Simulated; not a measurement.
# NiS (P6_3/mmc): further runs

The runs below take NiS through single point, with PBE.

Program: an electronic-structure code. These are calculated values, not measurements. Logs are shortened: lines on timing, memory, paths and dates and some standing lists are left out, and cuts for length are marked.

## Step 1: The crystal as given

The structure is hexagonal, space group P6_3/mmc (No. 194). Conventional cell: a = 3.425 Å, b = 3.425 Å, c = 5.340 Å, α = 90.00°, β = 90.00°, γ = 120.00°. Ni (site symmetry -3m) is surrounded by 6 S at 2.39 Å and 2 Ni at 2.67 Å. S (site symmetry -6m2) has 6 Ni at 2.39 Å as nearest neighbours.

## Step 2: Single point, PBE, collinear spin, ferromagnetic start

File input.yaml:

```yaml
crystal:
  lattice:
    - [3.425, 0.0, 0.0]
    - [-1.7125, 2.966137008, 0.0]
    - [0.0, 0.0, 5.34]
  atoms:
    - { symbol: Ni, position: [0.0, 0.0, 0.5], spin: 1.0 }
    - { symbol: Ni, position: [0.0, 0.0, 0.0], spin: 1.0 }
    - { symbol: S, position: [0.6666666667, 0.3333333333, 0.75] }
    - { symbol: S, position: [0.3333333333, 0.6666666667, 0.25] }
hamiltonian:
  xc: pbe
  pseudopotentials: { kind: paw }
magnetization:
  spin_polarized: true
kpoints:
  mp_grid: { grid: [9, 9, 5] }
scf:
  occupations: { method: gaussian, width: 0.021 }
output:
  forces: true
  stress: true
  eigenvalues: true
```

Potentials or basis: built-in PAW.

On the command line:

```console
$ dft run input.yaml --threads 2 --pin off --max-ram 5632MiB --backend cpu --events-out ev --progress --plain --runs-dir out
```

What it wrote:

```text
Warning: RAYON_NUM_THREADS=2 ignored (pool sized by the plan → 2); use --threads N
Engine: dft, x86_64-unknown-linux-gnu
Pseudopotentials: kind: paw
Pseudopotential: Ni, paw, valence charge 18, recommended cutoff 420 eV (normal), Ni.paw
Pseudopotential: S, paw, valence charge 6, recommended cutoff 420 eV (normal), S.paw
Functional definition: PBE
  parameter kappa = 0.804
  parameter beta = 0.06672455060314922
  exchange = pbe_x(kappa = kappa, mu = beta*pi^2/3)
  correlation = pbe_c(beta = beta)
Crystal: 4 atoms, lattice volume = 54.249 Å³
Basis set: ecut = 420 eV, 1085 PW (Γ), exchange–correlation on 48×48×72 points (8 copies of the dense FFT grid, shifted against one another)
Bands: 30, of which v1, the nominal top of the filled ones, is band 24 counted from 1 (23 counted from 0)
Symmetry: 24 space group operations
Space group: P63/mmc (ITA 194), of the structure as read, at distance tolerance 3.8e-5 Å
Magnetic group: BNS 194.263 (UNI 1493), of the structure as read, at distance tolerance 3.8e-5 Å
k-points: 36 of 405
Non-local potential: Ni, projectors of the file, l = 0: 3, l = 1: 2, l = 2: 3, l = 3: 1
Non-local potential: S, projectors of the file, l = 0: 2, l = 1: 2, l = 2: 2
PAW form: soft (Blöchl's): semilocal exchange-correlation on the pseudo side does not see the compensation charge
PAW one-centre angular grid: Ni, 590 points (default); XC on 64 Gauss nodes
PAW one-centre angular grid: S, 110 points (default); XC on 64 Gauss nodes
Initial density: superposition of atomic densities (chi_scale 0.1, normalization cell)
Starting moments: Σ|m| = 2 μB on 2 of 4 sites
Initial wavefunctions: pseudopotential atomic-orbital guess
Functional: x = pbe(κ = 0.804, μ = 0.2195149727645171), c = pbe(β = 0.06672455060314922)
iter 1 solved again at ethr=9.93e-4 eV; its pass at ethr=3.10e-3 eV (dr2=4.77e-1 eV) is discarded
SCF iter   1: F=—  HF=-13481.150622 eV  |F-HF|=—  |Δ(HF+E_count)|=         —  Δρ=7.67e-2 (↑5.32e-2 ↓7.67e-2)  dr2=4.75e-1  dr2_m=1.85e0  M=0.589 μB ∫|m|=0.618 μB  β_m=0.30  ethr=9.93e-4  ⟨swp⟩=1.0  Hψ=11185  notcnv=0
Mixer restart at iter 1: flushing history
preconditioner: auto → Resta (q_TF=auto, 2.673 Å⁻¹)  ε∞=13.3  [insulator: Δε(μ)=0.025 eV  Ē_g=8.144 eV  σ=0.021 eV  W_gap=0.61  n_scr=22 (ndim 8)  ℏωp=28.5 eV  f_vac=0.000  D(μ)=3.37/eV (n_scr^D=34)  ε∞_Penn≈13.3]
spin=Collinear: Resta preconditioning applied to the charge; magnetization (m = ρ↑ − ρ↓) channel mixes plain (no charge-response kernel on spin).
SCF iter   2: F=—  HF=-13482.459084 eV  |F-HF|=—  |Δ(HF+E_count)|=    1.31e0  Δρ=7.03e-2 (↑4.37e-2 ↓7.03e-2)  dr2=5.09e-1  dr2_m=1.48e0  M=0.342 μB ∫|m|=0.379 μB  β_m=0.43  ethr=9.89e-4  ⟨swp⟩=2.1  Hψ=2776  notcnv=0
preconditioner: auto → Kerker (q_TF=auto, 2.673 Å⁻¹)  [metal: Δε(μ)=0.009 eV  Ē_g=8.237 eV  σ=0.021 eV  W_gap=0.22  n_scr=22 (ndim 8)  ℏωp=28.5 eV  f_vac=0.000  D(μ)=5.49/eV (n_scr^D=72)]
spin=Collinear: Kerker preconditioning applied to the charge; magnetization (m = ρ↑ − ρ↓) channel mixes plain (no charge-response kernel on spin).
SCF iter   3: F=—  HF=-13484.712201 eV  |F-HF|=—  |Δ(HF+E_count)|=    2.25e0  Δρ=1.82e-2 (↑1.82e-2 ↓7.27e-3)  dr2=1.12e-1  dr2_m=3.00e-2  M=0.096 μB ∫|m|=0.102 μB  β_m=0.55  ethr=9.89e-4  ⟨swp⟩=3.0  Hψ=4770  notcnv=0  defer=45
SCF iter   4: F=—  HF=-13484.675876 eV  |F-HF|=—  |Δ(HF+E_count)|=   3.63e-2  Δρ=1.29e-2 (↑1.29e-2 ↓6.51e-3)  dr2=2.18e-1  dr2_m=6.35e-3  M=0.043 μB ∫|m|=0.044 μB  β_m=0.48  ethr=2.32e-4  ⟨swp⟩=2.5  Hψ=4693  notcnv=0  defer=108
[... 9 lines left out ...]
SCF 1 converged in 13 iterations: F = -13484.641228 eV  dr2 = 6.59e-10
SCF converged after 13 iterations
Magnetization: 0.0877 μB (24.0439 up, 23.9561 down)
Absolute magnetization: 0.0877 μB (∫|ρ↑−ρ↓|, with the PAW one-centre terms)
Spin contamination: 0.0001 ħ² per cell (⟨S²⟩ above its minimum at these occupations)
Per-site moments (μB) at R_I (Å): [(0.03462400202840503, 0.9841763609148467), (0.03462400202840502, 0.9841763609148467), (0.006540026142140358, 0.9841763609148467), (0.006540026142140156, 0.9841763609148467)]
Free energy (F): -13484.641228 eV
Harris-Foulkes:  -13484.641228 eV  (|F-HF|=6.44e-10)
Internal energy: -13484.640130 eV  (E = F + TS)
E sigma→0 (E₀):  -13484.640679 eV
Entropy (-TS):   -0.001098 eV (-0.275 meV/atom)
Fermi energy:    13.045009 eV
--- Per-component energies (eV) ---
  E_band       = -694.604817
  E_kinetic    = 779.446296
  E_local      = -8978.729252  (includes V_loc(G=0)·N_el)
  E_nonlocal   = 1341.159050
  E_hartree    = 3816.939695
  E_xc         = -362.594212
  E_vxc        = -392.188950  (∫ρ·V_xc dr)
  E_paw        = -4469.835621  (= ΣΔE_a)
  E_vpaw       = -1078.169440  (= ΣTr[D̂ρ^β])
  E_aug_tail   = 0.000939  (compensation charges beyond the density's cutoff)
  E_ewald      = -5611.027025
  E_smearing   = -0.001098  (= −TS)
  E_closure    = -0.000000  (closes the sum)
  Σ components = -13484.641228   (vs F -13484.641228, Δ=0.00e0)
--- Forces (eV/Å), atoms counted from 1 ---
  atom   1  Ni    -0.00000000     0.00000000     0.00000000
  atom   2  Ni    -0.00000000     0.00000000    -0.00000000
  atom   3  S     -0.00000000    -0.00000000    -0.00000000
  atom   4  S      0.00000000     0.00000000     0.00000000
  max |Σ_I F_I| component: 3.70e-17 eV/Å
--- Stress (GPa, compression-positive) ---
       -0.368603      -0.000000       0.000000
       -0.000000      -0.368603      -0.000000
       -0.000000      -0.000000      -4.116578
  P = ⅓ Tr σ = -1.6179 GPa (-16.179 kbar)
--- Band table (eV; the first three rows and the last of 72) ---
  k-point 0 ↑: bands = ["-90.3545", "-90.3501", "-50.8217", "-50.7669", "-50.7596", "-50.7596", "-50.7545", "-50.7545", "-2.7640", "-0.5069", "5.2580", "8.2647", "8.2647", "9.8782", "10.5743", "10.5743", "10.7190", "10.7190", "11.4302", "11.4302", "11.5386", "11.5386", "12.0367", "12.5614", "14.5193", "14.5193", "16.6852", "17.3121", "19.7396", "19.7396"]
  k-point 1 ↑: bands = ["-90.3541", "-90.3505", "-50.8165", "-50.7721", "-50.7591", "-50.7591", "-50.7550", "-50.7550", "-2.6117", "-0.8358", "5.8253", "8.3905", "8.3905", "9.7610", "10.1126", "10.1126", "10.6456", "10.6456", "11.3160", "11.3160", "11.5055", "12.2344", "12.2344", "12.2937", "14.3662", "14.3662", "17.0429", "17.9264", "19.8095", "19.8095"]
  k-point 2 ↑: bands = ["-90.3530", "-90.3516", "-50.8028", "-50.7858", "-50.7578", "-50.7578", "-50.7563", "-50.7563", "-2.1737", "-1.5209", "7.1868", "8.7609", "8.7609", "8.7771", "9.3528", "9.3528", "10.8391", "10.8391", "11.0940", "11.0940", "11.2634", "11.7255", "13.1500", "13.1500", "13.9009", "13.9009", "17.8826", "18.5263", "20.1140", "20.1140"]
  k-point 35 ↓: bands = ["-90.3105", "-90.3091", "-50.7533", "-50.7364", "-50.7231", "-50.7231", "-50.7214", "-50.7214", "-0.3872", "-0.3872", "6.4557", "6.5882", "6.5882", "7.2657", "8.7314", "8.7314", "11.0729", "11.0816", "11.0816", "11.3619", "11.6403", "11.6403", "11.8949", "11.8949", "14.1838", "14.1838", "18.0995", "18.7271", "18.7271", "19.8366"]
```

Wall time 13 s (2 threads of Intel Xeon at 2.50GHz (Skylake/Cascade Lake), shared host); peak memory 0.43 GiB.

Results:

```yaml
Free_energy: -13484.6412 eV
Pressure: -1.6 GPa
Band_gap_on_the_k_mesh: none (metal or under the smearing width)
Net_moment: 0.09 μB per cell
Absolute_moment: 0.09 μB per cell
Site_moments: Ni +0.03; S +0.01 μB
```

Stress tensor (GPa, compression positive):
```
-0.37  0.00  0.00
 0.00 -0.37  0.00
 0.00  0.00 -4.12
```

Caveat: the starting moments weren't kept. With open d or f shells a metallic result of PBE can be an artefact of self-interaction; +U or a hybrid may open a gap.

## Step 3: Single point, PBE, collinear spin, ferromagnetic start

Changes to input.yaml since step 2:

```diff
@@ -18,3 +18,3 @@
 scf:
-  occupations: { method: gaussian, width: 0.021 }
+  occupations: { method: gaussian, width: 0.022 }
 output:
```

Potentials or basis: built-in PAW.

On the command line:

```console
$ dft run input.yaml --threads 2 --pin off --max-ram 5632MiB --backend cpu --events-out ev --progress --plain --runs-dir out
```

Run time: 11 s. Hardware: 2 threads of Intel Xeon at 2.50GHz (Skylake/Cascade Lake), shared host; peak memory 0.44 GiB.

The run converged. Its results:

* Free energy: -13484.6413 eV
* Pressure: -1.6 GPa
* Band gap on the k mesh: none (metal or under the smearing width)
* Net moment: 0.09 μB per cell
* Absolute moment: 0.09 μB per cell
* Site moments: Ni +0.03; S +0.01 μB

Stress tensor (GPa, compression positive):
```
-0.37  0.00  0.00
 0.00 -0.37  0.00
 0.00  0.00 -4.12
```

Levels at points of the mesh, in eV from the Fermi level:
Spin up:
```
           k point  band 21  band 22  band 23  band 24  band 25  band 26  band 27  band 28
(0.00, 0.00, 0.00)    -1.51    -1.51    -1.01    -0.48     1.47     1.47     3.64     4.27
```
Spin down:
```
           k point  band 21  band 22  band 23  band 24  band 25  band 26  band 27  band 28
(0.00, 0.00, 0.00)    -1.46    -1.46    -1.00    -0.46     1.51     1.51     3.65     4.28
```

Caveat: the starting moments weren't kept. With open d or f shells a metallic result of PBE can be an artefact of self-interaction; +U or a hybrid may open a gap.

(Continued in part 2 of 2.)
